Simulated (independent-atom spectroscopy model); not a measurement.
# Hg₃S₂Cl₂: microprobe k-ratios

Material: Hg₃S₂Cl₂, density 6.85 g/cm³ (from a cell in the Crystallography Open Database). k-ratios are calculated against notional pure-element standards by Monte Carlo with 8000 tracks; absorption is included, secondary fluorescence is not, and H to Be give no line.

Beam 10 keV at normal incidence, take-off angle 40°.

| line | mass share (%) | k-ratio | k / mass fraction | escaping fraction | mean depth (nm) |
| --- | --- | --- | --- | --- | --- |
| Hg Mα | 81.7 | 0.752 | 0.92 | 0.89 | 130 |
| S Kα | 8.7 | 0.109 | 1.25 | 0.88 | 130 |
| Cl Kα | 9.6 | 0.102 | 1.06 | 0.78 | 130 |

Run: 0.35 s of CPU time on 1 thread of Intel(R) Xeon(R) Processor @ 2.60GHz (shared host), peak memory 0.87 GiB. The time includes the standards where they had not yet been cached.
